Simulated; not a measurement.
**VRu: the effect of starting spin order**

Crystal: VRu.

```xyz
2
Lattice="2.9900 0.0000 0.0000 0.0000 2.9900 0.0000 0.0000 0.0000 2.9900" Properties=species:S:1:pos:R:3 pbc="T T T"
Ru    0.0000    0.0000    0.0000
V     1.4950    1.4950    1.4950
```

Alike in all runs:

```yaml
Program: an electronic-structure code
Task: single point
Functional: PBE
Potentials_or_basis: built-in PAW
Cutoff: "420 eV (not typed: the program's choice for these potentials)"
Occupations: fermi-dirac, width 0.05 eV
```

One run gave: energy over the lowest run 15.7 meV/atom; final net moment 0.00 μB; final largest site moment 0.00 μB. Which starting spin order did it use?
A. noncollinear
B. afm
C. fm
D. spin off
E. ferri

D.

```tsv
starting spin order	k mesh	spin	starting moments	energy over the lowest run (meV/atom)	final net moment (μB)	final largest site moment (μB)
spin off	9 × 9 × 9	no spin polarisation	-	15.7	0.00	0.00
fm	9 × 9 × 9	collinear spin, ferromagnetic start	[1.0, 2.0] μB	13.3	0.50	0.47
afm	9 × 9 × 9	collinear spin, antiferromagnetic start	[1.0, -2.0] μB	13.3	-0.50	0.47
ferri	9 × 9 × 9	collinear spin, ferrimagnetic start	[1.0, -1.0] μB	13.3	-0.50	0.47
random	9 × 9 × 9	collinear spin, random start	[-0.7, -0.61] μB	13.3	-0.50	0.47
noncollinear	7 × 7 × 7	non-collinear spin, random start	[[-0.085, -0.546, -0.429], [0.225, 0.526, 0.211]] μB	0.0	0.00	0.00
```

Caveats: the starting moments weren't kept (some runs).

Time and hardware: 6 timed runs behind this (PBE single point; inputs of 2 atoms) took 0.68 to 11 s of wall time each (median 4.6 s), on 2 threads of Arm Neoverse V1. Launch command: `dft run input.yaml --threads 2 --pin off --max-ram 5632MiB --backend cpu --events-out ev --progress --plain --runs-dir out`. The hosts were shared, so the times are rough. The program was a development build.
